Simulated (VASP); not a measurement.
# NbH2 (Fm-3m) in VASP: notebook

One crystal, NbH2, is run at these levels: PBE; tasks: single point.

All numbers are computed with VASP 6.6.1; they aren't measurements. Logs are shortened: lines on timing, memory, paths and dates and some standing lists are left out, and cuts for length are marked.

### 1 Starting point

The structure is cubic, space group Fm-3m (No. 225). The conventional cell has a = 4.563 Å, b = 4.563 Å, c = 4.563 Å, α = 90.00°, β = 90.00°, γ = 90.00°. Nb (site symmetry m-3m) is surrounded by 8 H at 1.98 Å. H (site symmetry -43m) has 4 Nb at 1.98 Å as nearest neighbours.

### 2 Single point, PBE

File INCAR:

```
SYSTEM = NbH2
PREC     = Accurate       ! precision mode
ENCUT    = 350            ! plane-wave cutoff, eV
EDIFF    = 1E-6           ! SCF threshold, eV
ISMEAR   = 1              ! smearing method
SIGMA    = 0.15           ! smearing width, eV
LREAL    = .FALSE.        ! projectors in reciprocal space
LASPH    = .TRUE.         ! aspherical terms in the spheres
NELM     = 100            ! most SCF steps
ALGO     = Normal         ! electronic algorithm
ISIF     = 2              ! what is computed and relaxed
LWAVE    = .FALSE.        ! write WAVECAR
LCHARG   = .FALSE.        ! write CHGCAR
GGA      = PE             ! functional
ADDGRID  = .FALSE.
```

File KPOINTS:

```
Automatic mesh
0
G
  11 11 11
  0 0 0
```

File POSCAR:

```
NbH2
1.0
    0.0000000000      2.2815000000      2.2815000000
    2.2815000000      0.0000000000      2.2815000000
    2.2815000000      2.2815000000      0.0000000000
Nb H
1 2
Direct
    0.0000000000      0.0000000000      0.0000000000
    0.7500000000      0.7500000000      0.7500000000
    0.2500000000      0.2500000000      0.2500000000
```

Potentials or basis: VASP PAW PBE potentials, release 64 (Nb_sv, H).

Launch:

```
> cat potpaw_PBE.64/Nb_sv/POTCAR potpaw_PBE.64/H/POTCAR > POTCAR
> mpirun -np 1 vasp_std > vasp.out
```

OUTCAR:

```text
SYSTEM = NbH2
   PREC = Accurate
   ENCUT = 350
   EDIFF = 1E-6
   ISMEAR = 1
   LREAL = .FALSE.
   LASPH = .TRUE.
   NELM = 100
   ISIF = 2
   GGA = PE

 Found     56 irreducible k-points:

 Following reciprocal coordinates:
            Coordinates               Weight
  0.000000  0.000000  0.000000      1.000000
  0.090909  0.000000  0.000000      8.000000
  0.181818  0.000000  0.000000      8.000000
  0.272727  0.000000  0.000000      8.000000
  0.363636  0.000000  0.000000      8.000000
  0.454545  0.000000  0.000000      8.000000
   k-points           NKPTS =     56   k-points in BZ     NKDIM =     56   number of bands    NBANDS=     11
   number of dos      NEDOS =    301   number of ions     NIONS =      3
   total plane-waves  NPLWV =   8000
   dimension x,y,z NGX =    20 NGY =   20 NGZ =   20
   dimension x,y,z NGXF=    40 NGYF=   40 NGZF=   40
   ions per type =               1   2
   NGX,Y,Z   is equivalent  to a cutoff of  10.30, 10.30, 10.30 a.u.
   NGXF,Y,Z  is equivalent  to a cutoff of  20.61, 20.61, 20.61 a.u.
 SYSTEM =  NbH2
   PREC   = accura    normal or accurate (medium, high low for compatibility)
   ISTART =      0    job   : 0-new  1-cont  2-samecut
   ICHARG =      2    charge: 1-file 2-atom 10-const
   ISPIN  =      1    spin polarized calculation?
   LNONCOLLINEAR =      F non collinear calculations
   LSORBIT =      F    spin-orbit coupling
   LASPH  =      T    aspherical Exc in radial PAW
   ENCUT  =  350.0 eV  25.72 Ry    5.07 a.u.   4.92  4.92  4.92*2*pi/ulx,y,z
   NELM   =    100;   NELMIN=  2; NELMDL= -5     # of ELM steps
   EDIFF  = 0.1E-05   stopping-criterion for ELM
   LREAL  =      F    real-space projection
   EDIFFG = 0.1E-04   stopping-criterion for IOM
   NSW    =      0    number of steps for IOM
   IBRION =     -1    ionic relax: 0-MD 1-quasi-New 2-CG
   NFREE  =      0    steps in history (QN), initial steepest desc. (CG)
   ISIF   =      2    stress and relaxation
   ISYM   =      2    0-nonsym 1-usesym 2-fastsym
   POTIM  = 0.5000    time-step for ionic-motion
   TEBEG  =    0.0;   TEEND  =   0.0 temperature during run
   PSTRESS=    0.0 pullay stress
   NELECT =      15.0000    total number of electrons
   NUPDOWN=      -1.0000    fix difference up-down
   EMIN   =  10.00;   EMAX   =-10.00  energy-range for DOS
   EFERMI =   0.00;   METHOD = LEGACY
   ISMEAR =     1;   SIGMA  =   0.15  broadening in eV -4-tet -1-fermi 0-gaus
   EFERMI_NEDOS =   21; number of points for ismear=-14 and -15
   IALGO  =     38    algorithm
   IMIX   =      4    mixing-type and parameters
     AMIX     =   0.40;   BMIX     =  1.00
     AMIX_MAG =   1.60;   BMIX_MAG =  1.00
  volume/ion in A,a.u.               =       7.92        53.43
  Fermi-wavevector in a.u.,A,eV,Ry     =   1.404564  2.654241 26.841563  1.972799
  Thomas-Fermi vector in A             =   2.527113
   LORBIT       =      0    0 simple, 1 ext, 2 COOP (PROOUT), +10 PAW based schemes
   GGA     = PE    functional components
   LHFCALC =     F    Hartree Fock is set to
   AEXX    =    0.0000 exact exchange contribution
   IVDW    =     0    specifies the selected vdW correction
   LEPSILON=     F    determine dielectric tensor
   LRPA    =     F    only Hartree local field effects (RPA)
 non-spin polarized calculation
 Methfessel and Paxton  Order N= 1 SIGMA  =   0.15
  energy-cutoff  :      350.00
  volume of cell :       23.75
 maximum number of plane-waves:       363
   NGX =  9   NGY =  9   NGZ =  9

 number of electron      15.0000001 magnetization

 Free energy of the ion-electron system (eV)
  ---------------------------------------------------
  ext. energy  EPLUGINS =         0.00000000
  ---------------------------------------------------
  free energy    TOTEN  =       -17.70004770 eV

  energy without entropy =      -17.69884892  energy(sigma->0) =      -17.69964811

 E-fermi :  10.0251     XC(G=0): -12.0211

 val. band max:        9.9522964200   @ k =  -0.3636   0.2727   0.0909
 cond. band min:      10.0285706374   @ k =  -0.2727   0.2727   0.0909
 fundamental gap:      0.0762742175
 Fermi energy:        10.0250931376

 k-point     1 :       0.0000    0.0000    0.0000
  band No.  band energies     occupation
      1     -45.4491      2.00000
      2     -21.2297      2.00000
      3     -21.2297      2.00000
      4     -21.2297      2.00000
      5      -0.7057      2.00000
      6       8.6340      2.00000
      7       8.6340      2.00000
      8       8.6340      2.00000
      9       8.7618      2.00000
     10      11.2289     -0.00000
     11      11.2289     -0.00000

 k-point     2 :       0.0909    0.0000    0.0000
  band No.  band energies     occupation
      1     -45.4425      2.00000
      2     -21.2861      2.00000
      3     -21.2364      2.00000
      4     -21.2364      2.00000
      5      -0.4815      2.00000
      6       6.9647      2.00000
      7       8.7461      2.00000
      8       8.7461      2.00000
      9      10.7042     -0.00000
     10      11.1383     -0.00000
     11      11.1383     -0.00000

 k-point     3 :       0.1818    0.0000    0.0000
  band No.  band energies     occupation
      1     -45.4245      2.00000
      2     -21.4361      2.00000
      3     -21.2549      2.00000
      4     -21.2549      2.00000
      5       0.1233      2.00000
      6       5.6150      2.00000
      7       8.9800      2.00000
      8       8.9800      2.00000
      9      11.0328     -0.00000
     10      11.0328     -0.00000
     11      12.7848     -0.00000

 k-point     4 :       0.2727    0.0000    0.0000
  band No.  band energies     occupation
      1     -45.4010      2.00000
      2     -21.6262      2.00000
      3     -21.2791      2.00000
      4     -21.2791      2.00000
      5       0.8890      2.00000
      6       4.7860      2.00000
      7       9.0563      2.00000
      8       9.0563      2.00000
      9      11.2895     -0.00000
     10      11.2895     -0.00000
     11      14.4379      0.00000

 k-point     5 :       0.3636    0.0000    0.0000
  band No.  band energies     occupation
      1     -45.3792      2.00000
      2     -21.7967      2.00000
      3     -21.3010      2.00000
      4     -21.3010      2.00000
      5       1.4266      2.00000
      6       4.6397      2.00000
      7       8.9223      2.00000
      8       8.9223      2.00000
      9      11.9364     -0.00000
     10      11.9364     -0.00000
     11      14.9965      0.00000

 k-point     6 :       0.4545    0.0000    0.0000
  band No.  band energies     occupation
      1     -45.3662      2.00000
      2     -21.8962      2.00000
      3     -21.3138      2.00000
      4     -21.3138      2.00000
      5       1.5766      2.00000
      6       4.9204      2.00000
      7       8.7962      2.00000
      8       8.7962      2.00000
      9      12.5057     -0.00000
     10      12.5057     -0.00000
     11      15.0411      0.00000

 [... further k-points ...]

------------------------ aborting loop because EDIFF is reached ----------------------------------------

  FORCE on cell =-STRESS in cart. coord.  units (eV):
  Direction    XX          YY          ZZ          XY          YZ          ZX
  --------------------------------------------------------------------------------------
  -------------------------------------------------------------------------------------
  Total       -0.3202405     -0.3202405     -0.3202405      0.0000000      0.0000000     -0.0000000
  in kB      -21.6020721    -21.6020721    -21.6020721      0.0000000      0.0000000     -0.0000000
  external PRESSURE =     -21.6020721 kB  Pullay stress =       0.0000000 kB

 VOLUME and BASIS-vectors are now :
 -----------------------------------------------------------------------------
  energy-cutoff  :      350.00
  volume of cell :       23.75
      direct lattice vectors                 reciprocal lattice vectors
     0.000000000  2.281500000  2.281500000    -0.219154065  0.219154065  0.219154065
     2.281500000  0.000000000  2.281500000     0.219154065 -0.219154065  0.219154065
     2.281500000  2.281500000  0.000000000     0.219154065  0.219154065 -0.219154065

 POSITION                                       TOTAL-FORCE (eV/Angst)
 -----------------------------------------------------------------------------------
      0.00000      0.00000      0.00000        -0.000000     -0.000000      0.000000
      3.42225      3.42225      3.42225        -0.000000      0.000000      0.000000
      1.14075      1.14075      1.14075         0.000000      0.000000     -0.000000
 -----------------------------------------------------------------------------------
    total drift:                                0.000000      0.000000      0.000000

  FREE ENERGIE OF THE ION-ELECTRON SYSTEM (eV)
  ---------------------------------------------------
  free  energy   TOTEN  =       -17.7000476973 eV

  energy  without entropy=      -17.6988489232  energy(sigma->0) =      -17.69964811
```

stdout:

```text
POSCAR found type information on POSCAR NbH
 POSCAR found :  2 types and       3 ions
 scaLAPACK will be used
 LDA part: xc-table for (Slater+PW92), standard interpolation
 POSCAR, INCAR and KPOINTS ok, starting setup
 FFT: planning ... GRIDC
 FFT: planning ... GRID_SOFT
 FFT: planning ... GRID
 WAVECAR not read
 entering main loop
```

Wall time 8.9 s (1 thread of Intel Xeon Platinum 8259CL at 2.50GHz (Skylake/Cascade Lake), shared host); peak memory 0.12 GiB.

The run converged, but some of its settings lie outside the range that counts as converged, so its numbers aren't taken as properties of the crystal.

What came out:

| Property | Result |
| --- | --- |
| Free energy | -17.7000 eV |
| Pressure | -2.2 GPa |
| Band gap on the k mesh | none (metal or under the smearing width) |

Caveat: the cutoff is under 1.25 times the usual one of these potentials, so pressure, stress and relaxed cells hold a basis-set (Pulay) error.

### 3 Single point, PBE

INCAR is that of step 2.

KPOINTS is that of step 2.

File POSCAR:

```
NbH2
1.0
    0.0000000000      2.2815000000      2.2815000000
    2.2815000000      0.0000000000      2.2815000000
    2.2815000000      2.2815000000      0.0000000000
Nb H
1 2
Direct
    0.0024570000     -0.0038000000      0.0209360000
    0.7672060000      0.7617910000      0.7088750000
    0.2412590000      0.2701910000      0.2390720000
```

Potentials or basis: VASP PAW PBE potentials, release 64 (Nb_sv, H).

Launch:

```
> cat potpaw_PBE.64/Nb_sv/POTCAR potpaw_PBE.64/H/POTCAR > POTCAR
> mpirun -np 1 vasp_std > vasp.out
```

It took 82 s on 1 thread of Intel Xeon Platinum 8259CL at 2.50GHz (Skylake/Cascade Lake), shared host; peak memory 0.22 GiB.

These settings aren't checked as converged: the numbers below hold their error.

Results:

```yaml
Free_energy: -17.6020 eV
Pressure: -0.7 GPa
Largest_force: 1.354 eV/Å
Band_gap_on_the_k_mesh: none (metal or under the smearing width)
```

Caveat: the cutoff is under 1.25 times the usual one of these potentials, so pressure, stress and relaxed cells hold a basis-set (Pulay) error.

### 4 Single point, PBE

Changes to INCAR since step 3:

```diff
@@ -2,3 +2,3 @@
 PREC     = Accurate       ! precision mode
-ENCUT    = 350            ! plane-wave cutoff, eV
+ENCUT    = 550            ! plane-wave cutoff, eV
 EDIFF    = 1E-6           ! SCF threshold, eV
```

File KPOINTS:

```
Automatic mesh
0
G
  9 9 9
  0 0 0
```

File POSCAR:

```
NbH2
1.0
    0.0000000000      2.2815000000      2.2815000000
    2.2815000000      0.0000000000      2.2815000000
    2.2815000000      2.2815000000      0.0000000000
Nb H
1 2
Direct
    0.0000000000      0.0000000000      0.0000000000
    0.7500000000      0.7500000000      0.7500000000
    0.2500000000      0.2500000000      0.2500000000
```

Potentials or basis: VASP PAW PBE potentials, release 64 (Nb_sv, H).

Launch:

```
> cat potpaw_PBE.64/Nb_sv/POTCAR potpaw_PBE.64/H/POTCAR > POTCAR
> mpirun -np 1 vasp_std > vasp.out
```

OUTCAR:

```text
SYSTEM = NbH2
   PREC = Accurate
   ENCUT = 550
   EDIFF = 1E-6
   ISMEAR = 1
   LREAL = .FALSE.
   LASPH = .TRUE.
   NELM = 100
   ISIF = 2
   GGA = PE

 Found     35 irreducible k-points:

 Following reciprocal coordinates:
            Coordinates               Weight
  0.000000  0.000000  0.000000      1.000000
  0.111111  0.000000  0.000000      8.000000
  0.222222  0.000000  0.000000      8.000000
  0.333333  0.000000  0.000000      8.000000
  0.444444  0.000000  0.000000      8.000000
  0.111111  0.111111  0.000000      6.000000
[... 163 lines left out ...]
  FORCE on cell =-STRESS in cart. coord.  units (eV):
  Direction    XX          YY          ZZ          XY          YZ          ZX
  --------------------------------------------------------------------------------------
  -------------------------------------------------------------------------------------
  Total       -0.1125266     -0.1125266     -0.1125266      0.0000000      0.0000000      0.0000000
  in kB       -7.5905695     -7.5905695     -7.5905695      0.0000000      0.0000000      0.0000000
  external PRESSURE =      -7.5905695 kB  Pullay stress =       0.0000000 kB

 VOLUME and BASIS-vectors are now :
 -----------------------------------------------------------------------------
  energy-cutoff  :      550.00
  volume of cell :       23.75
      direct lattice vectors                 reciprocal lattice vectors
     0.000000000  2.281500000  2.281500000    -0.219154065  0.219154065  0.219154065
     2.281500000  0.000000000  2.281500000     0.219154065 -0.219154065  0.219154065
     2.281500000  2.281500000  0.000000000     0.219154065  0.219154065 -0.219154065

 POSITION                                       TOTAL-FORCE (eV/Angst)
 -----------------------------------------------------------------------------------
      0.00000      0.00000      0.00000        -0.000000      0.000000     -0.000000
      3.42225      3.42225      3.42225         0.000000      0.000000      0.000000
      1.14075      1.14075      1.14075        -0.000000     -0.000000     -0.000000
 -----------------------------------------------------------------------------------
    total drift:                               -0.000000     -0.000000      0.000000

  FREE ENERGIE OF THE ION-ELECTRON SYSTEM (eV)
  ---------------------------------------------------
  free  energy   TOTEN  =       -17.7196754584 eV

  energy  without entropy=      -17.7207755611  energy(sigma->0) =      -17.72004216
```

OSZICAR:

```text
N       E                     dE             d eps       ncg     rms          rms(c)
DAV:   1     0.130938217306E+03    0.13094E+03   -0.83400E+03   770   0.138E+03
DAV:   2    -0.123771547635E+02   -0.14332E+03   -0.13699E+03   833   0.476E+02
DAV:   3    -0.187465255134E+02   -0.63694E+01   -0.59604E+01  1202   0.857E+01
DAV:   4    -0.191291185226E+02   -0.38259E+00   -0.37191E+00  1072   0.184E+01
DAV:   5    -0.191468482608E+02   -0.17730E-01   -0.17697E-01  1210   0.333E+00    0.926E+00
DAV:   6    -0.178725071801E+02    0.12743E+01   -0.24827E+00  1230   0.177E+01    0.288E+00
DAV:   7    -0.177225176064E+02    0.14999E+00   -0.56296E-01  1261   0.732E+00    0.827E-01
DAV:   8    -0.177197613479E+02    0.27563E-02   -0.31781E-02  1126   0.253E+00    0.267E-01
DAV:   9    -0.177197173182E+02    0.44030E-04   -0.37418E-03  1346   0.689E-01    0.767E-02
DAV:  10    -0.177196763788E+02    0.40939E-04   -0.28114E-04   914   0.190E-01    0.162E-02
DAV:  11    -0.177196774820E+02   -0.11032E-05   -0.22948E-05  1221   0.504E-02    0.604E-03
DAV:  12    -0.177196754216E+02    0.20604E-05   -0.63378E-06  1207   0.331E-02    0.266E-03
DAV:  13    -0.177196754584E+02   -0.36795E-07   -0.13156E-07   580   0.468E-03
   1 F= -.17719675E+02 E0= -.17720042E+02  d E =0.110010E-02
```

It took 14 s on 1 thread of Intel Xeon Platinum 8259CL at 2.50GHz (Skylake/Cascade Lake), shared host; peak memory 0.16 GiB.

The run converged, but some of its settings lie outside the range that counts as converged, so its numbers aren't taken as properties of the crystal.

What came out:

* Free energy: -17.7197 eV
* Pressure: -0.8 GPa
* Band gap on the k mesh: none (metal or under the smearing width)

### 5 For comparison

An earlier run on the cell as given: functional PBE; potentials or basis VASP PAW PBE potentials, release 64 (Nb_sv, H); cutoff 520 eV; k mesh 10 × 10 × 10; occupations fermi-dirac, width 0.05 eV; no spin polarisation.

* Pressure: -0.9 GPa
* Band gap on the k mesh: none (metal or under the smearing width)
